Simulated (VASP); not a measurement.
AgI:

```
I Ag
1.0
     0.00000    3.23650    3.23650
     3.23650    0.00000    3.23650
     3.23650    3.23650    0.00000
I Ag
1 1
Cartesian
  4.8548 4.8548 4.8548
  0.0000 0.0000 0.0000
```

Measurements of this composition are mostly on another form, of space group No. 229.

Program: VASP 6.6.1. Alike in all runs: task single point; level HSE(alpha, omega); potentials or basis VASP PAW PBE potentials, release 64 (I, Ag); no spin polarisation; cell as given; k mesh 4 × 4 × 4; cutoff (eV) 520; smearing fermi-dirac 0.05 eV; the mesh is coarse, so values aren't converged.

Q: Order these runs on this cell by their band gap on the k mesh, lowest first.
A. share of exact exchange 0.4
B. share of exact exchange 0.3
C. share of exact exchange 0.15
D. share of exact exchange 0.2
E. share of exact exchange 0.1

A: E (1.79 eV), C (2.02 eV), D (2.26 eV), B (2.73 eV), A (3.21 eV).

Caveats: all runs use coarse meshes; spin-orbit coupling is left out, which moves the levels of the heavy elements.

Timing: 5 timed runs behind this (HSE(alpha single point; inputs of 2 atoms) took 3.2 to 6.8 min of wall time each (median 3.6 min), on one MPI rank of Intel Xeon Platinum 8488C (Sapphire Rapids). Launch command: `mpirun -np 1 vasp_std > vasp.out`. The hosts were shared with other jobs, which can slow a run.
